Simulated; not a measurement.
YGa2, DFT, LDA, PAW with the program's default frozen-core files, scalar-relativistic, run on 1 thread of Arm Neoverse V2 on a shared host.

The cell comes from COD entry 1523309, which wasn't checked; take it as a given geometry. The listed cell was then made from it by scaling, straining or moving an atom.

Command: `dft run input.yaml --threads 1 --pin off --max-ram 4096MiB --backend cpu --events-out ev --progress --plain --runs-dir out`

```yaml
crystal:
  lattice:
    - [4.1250358417, 0.0, 0.0]
    - [-2.0625179208, 3.5723858305, 0.0]
    - [0.0, 0.0, 4.028058079]
  atoms:
    - { symbol: "Y", position: [0.0, 0.0, 0.0] }
    - { symbol: Ga, position: [0.3333333333, 0.6666666667, 0.5] }
    - { symbol: Ga, position: [0.6666666667, 0.3333333333, 0.5] }
kpoints:
  mp_grid: { grid: [11, 11, 10] }
scf:
  occupations: { method: fermi_dirac, width: 0.03 }
hamiltonian:
  xc: lda
  pseudopotentials: { kind: paw }
output:
  forces: true
  stress: true
  eigenvalues: true
  efg: { contact_densities: true }
```

Question: How large is the problem that the program sets up?

Answer: 96 irreducible k-points, 1165 plane waves at Γ, 23 bands.

Question: Estimate the wall time and the peak memory.

Answer: 7.3 s of wall time for 7 SCF iterations, with a peak of 0.43 GiB. Times on shared machines scatter by tens of per cent.

Question: And the same cell and mesh by crystal-made all-electron datasets, asked for forces, stress, eigenvalues, efg, on the same hardware?

Answer: 18 s, peak memory 0.65 GiB.
